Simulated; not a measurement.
A plane-wave DFT run (scalar-relativistic PAW potentials unless the input names others): input and command.

```yaml
crystal:
  lattice:
    - [3.1462725289, -3.2281643679, 0.0]
    - [3.1462725289, 3.2281643679, 0.0]
    - [0.0, 0.0, 3.0310105613]
  atoms:
    - { symbol: Al, position: [0.5, 0.5, 0.5] }
    - { symbol: Sb, position: [0.0, 0.0, 0.0] }
    - { symbol: O, position: [0.6882160355, 0.6882160355, 0.0] }
    - { symbol: O, position: [0.7969682581, 0.2030317419, 0.5] }
    - { symbol: O, position: [0.2030317419, 0.7969682581, 0.5] }
    - { symbol: O, position: [0.3117839645, 0.3117839645, 0.0] }
basis:
  ecutwfc: 420
kpoints:
  mp_grid: { grid: [6, 6, 10] }
hamiltonian:
  xc: pbe
scf:
  occupations: { method: cold, width: 0.001 }
output:
  forces: true
  eigenvalues: true
  stress: true
```

```bash
dft run input.yaml --threads 1 --pin off --max-ram 2560MiB --backend cpu --events-out ev --progress --plain --runs-dir out
```

Abridged log:
```
Pseudopotentials: kind: paw
Pseudopotential: Al, paw, valence charge 3, recommended cutoff 420 eV (normal)
Pseudopotential: Sb, paw, valence charge 15, recommended cutoff 420 eV (normal)
Pseudopotential: O, paw, valence charge 6, recommended cutoff 420 eV (normal)
Functional definition: PBE
Crystal: 6 atoms, lattice volume = 61.570 Å³
Basis set: ecut = 420 eV, 1203 PW (Γ), exchange–correlation on 64×64×48 points (8 copies of the dense FFT grid, shifted against one another)
Bands: 27, of which v1, the nominal top of the filled ones, is band 21 counted from 1 (20 counted from 0)
Symmetry: 8 space group operations
Space group: Cmmm (ITA 65), of the structure as read, at distance tolerance 3.9e-5 Å
k-points: 78 of 360
Initial density: superposition of atomic densities (neutral atoms: chi_scale 0, normalization atom), corrected by the library's trained network
Initial wavefunctions: pseudopotential atomic-orbital guess
Functional: x = pbe(κ = 0.804, μ = 0.21951497), c = pbe(β = 0.06672455)
SCF iter   1: F=—  HF=-9293.975957 eV  |F-HF|=—  |Δ(HF+E_count)|=         —  Δρ=2.92e-3  dr2=7.09e-3  ethr=1.77e-3  ⟨swp⟩=6.2  Hψ=10354  notcnv=0
SCF iter   2: F=—  HF=-9293.975064 eV  |F-HF|=—  |Δ(HF+E_count)|=   8.93e-4  S|Δr|=    0.00e0  Δρ=1.23e-3  dr2=1.51e-3  ethr=1.69e-5  ⟨swp⟩=2.9  Hψ=4512  notcnv=0  defer=127
SCF iter   3: F=—  HF=-9293.974970 eV  |F-HF|=—  |Δ(HF+E_count)|=   9.39e-5  S|Δr|=    0.00e0  Δρ=3.40e-4  dr2=6.25e-5  ethr=3.60e-6  ⟨swp⟩=2.9  Hψ=3407  notcnv=0  defer=49
automatic band count: iteration 3 solves 26 bands in place of 27: the levels show a gap, and the empty bands left out lie too high to hold charge; the band table lists the bands solved (type scf.n_extra_bands for more)
SCF iter   4: F=—  HF=-9293.974971 eV  |F-HF|=—  |Δ(HF+E_count)|=   5.66e-7  S|Δr|=    0.00e0  Δρ=1.05e-4  dr2=6.55e-6  ethr=1.49e-7  ⟨swp⟩=2.1  Hψ=3967  notcnv=0  defer=49
SCF iter   5: F=—  HF=-9293.974972 eV  |F-HF|=—  |Δ(HF+E_count)|=   8.35e-7  S|Δr|=    0.00e0  Δρ=2.27e-5  dr2=2.13e-7  ethr=1.56e-8  ⟨swp⟩=2.5  Hψ=3517  notcnv=0  defer=49
SCF iter   6: F=-9293.974972 eV  HF=-9293.974972 eV  |F-HF|=2.48e-9  |Δ(HF+E_count)|=   1.63e-7  S|Δr|=    0.00e0  Δρ=3.62e-6  dr2=6.10e-9  ethr=2.38e-10  ⟨swp⟩=6.8  Hψ=7662  notcnv=0
SCF 1 converged in 6 iterations: F = -9293.974972 eV  dr2 = 6.10e-9
SCF converged after 6 iterations
Stability not checked: this state was not tested for a lower state beside it, because cold or Methfessel-Paxton smearing, or corrected tetrahedra, fill the levels in a way that the test cannot read (fill_not_monotonic; see scf.lower_state_search)
Free energy (F): -9293.974972 eV
Harris-Foulkes:  -9293.974972 eV  (|F-HF|=2.48e-9)
Internal energy: -9293.974972 eV  (E = F + TS)
E sigma→0 (E₀):  -9293.974972 eV
Fermi energy:    10.215723 eV
Step filling:    the computed levels leave a gap of 1.8519 eV = 1851.9 smearing widths at the electron count; against every level under it full and every level over it empty, smearing changes F+E_penalty+E_count by +0.00e0 meV and its σ→0 estimate by +0.00e0 meV
--- Forces (eV/Å), atoms counted from 1 ---
  atom   1  Al     0.00000000     0.00000000     0.00000000
  atom   2  Sb     0.00000000     0.00000000     0.00000000
  atom   3  O      0.00313690     0.00000000     0.00000000
  atom   4  O      0.00000000    -0.00125112     0.00000000
  atom   5  O      0.00000000     0.00125112     0.00000000
  atom   6  O     -0.00313690     0.00000000     0.00000000
--- Stress (GPa, compression-positive) ---
        6.244387       0.000000       0.000000
        0.000000       6.218638       0.000000
        0.000000       0.000000       6.253845
  P = ⅓ Tr σ = 6.2390 GPa (62.390 kbar)
```

Apart from outputs, empty bands and the relaxation, which only the reference makes, the input differs from a reference run on usual settings in scf.occupations.width: 0.02 → 0.001; scf.occupations.method: "gaussian" → "cold". The reference, at the same geometry, ended its own course with pressure 6.24 GPa, largest force 0.003 eV/Å, gap on the mesh 1.85 eV. This run converged in 6 SCF iterations with an energy at zero smearing within 0.01 meV/atom of the reference's, pressure 6.24 GPa, largest force 0.003 eV/Å, gap on the mesh 1.85 eV.

Time: 6.9 s on 1 thread of Arm Neoverse V2, with other jobs on the host, peak memory 0.38 GiB.